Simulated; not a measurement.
# YB2: what symmetry allows forces and stress to be

```
Y B
1.0
     3.40607    0.00000    0.00000
    -1.70303    2.94974    0.00000
     0.00000    0.00000    3.73430
Y B
1 2
Direct
  0.00000 0.00000 0.00000
  0.33333 0.66667 0.53184
  0.66667 0.33333 0.46816
```

All numbers below come from an electronic-structure code, DFT PBE, scalar-relativistic, plane waves, PAW.

Cutoff 420 eV; k points 12×12×10 on the computed 3-atom cell (Γ-centred); Gaussian smearing, width 0.10 eV; no spin polarisation.

This distorted cell has space group P-3m1, with 12 operations.

Q: Without a calculation: in which directions can each atom feel a force?

A: A force must be left unchanged by every operation that keeps its atom in place, so it lies in the space that those operations leave fixed. Atoms that the group maps onto each other feel forces of one size.
| atom | site symmetry | operations at the site | equivalent to atom | allowed force (Cartesian) |
| --- | --- | --- | --- | --- |
| Y1 | -3m. | 12 | 1 | none |
| B2 | 3m. | 6 | 2 | along (0.00, 0.00, 1.00) |
| B3 | 3m. | 6 | 2 | along (0.00, 0.00, 1.00) |

That leaves 1 independent force component of 9. A relaxation in this cell that keeps the symmetry moves the atoms in these directions alone.

Q: And the stress tensor?

A: It must be invariant under the point group, which leaves 2 independent components: yz, xz, xy vanish; xx = yy.

Q: Do the computed values obey this?

A: Yes. Forces (eV/Å):
```
Y1   0.000  0.000  0.000
B2   0.000  0.000 -1.470
B3   0.000  0.000  1.470
```

Stress (GPa, compression positive, xx yy zz yz xz xy): -8.63 -8.63 5.64 0.00 0.00 0.00. The program imposes the same operations on density, forces and stress, so this confirms the analysis and is no independent test of the calculation.

Run time: the PBE single point behind this (3 atoms in its input) needed 5.6 s (wall time) on one thread (processor not recorded). The program was a development build.
